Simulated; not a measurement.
SnP: strain energy, fitted

SnP, Fm-3m, a = 5.591 Å. The structure is a Materials Project entry; whether it is the stable form wasn't checked. The program: PBE, PAW, 420 eV, Γ-centred 10×10×8 mesh on 4 atoms, Gaussian smearing 0.10 eV; no spin polarisation. Series: biaxial strain in the a-b plane, c and atoms relaxed; x is the strain in per cent. The axes a, b, c are those of the computed cell (3.954, 3.954, 5.591 Å), along [1 1 0], [-1 1 0], [0 0 1] of the cell named above. y is the free energy over the unstrained cell, V0 = 21.850 Å³/atom.

```tsv
x (%)	y (meV/atom)
-3.0	?
-2.0	11.11
-1.0	2.75
0.0	0.00
1.0	2.39
2.0	9.56
3.0	20.96
```

**Question.** Fit y = c2 x² + c3 x³ to the other rows, turn c2 into a modulus, and predict the missing energy.

**Answer.** Least squares on the rows shown. y = 2.5936 x² − 0.089752 x³. In eV per unit strain² c2 is 25.94; M is the biaxial modulus (E = M V0 ε²): 25.94 × 160.2 / (21.850) = 190 GPa. The unstrained cell keeps some stress along the strain, worth a slope of -0.18 meV/atom per %, which the form leaves out. At x = -3.0 the fit asked for gives 25.77 meV/atom. The run gave 25.41 meV/atom, so the fit is 0.36 meV/atom too high, 1.4 % of the span of the series, against an rms of 0.08 meV/atom on the fitted rows. The row lies outside the fitted range. With a term in x⁴ added, a fit to the same known rows predicts 26.25 meV/atom, further off still.

Wall-clock times with 4 atoms in the input, where recorded: PBE single point, 15 s; PBE cell relaxation (6 runs), 46 to 65 s each. They ran on one thread (processor not recorded). Each time covers all that its run computed. The program was a development build.
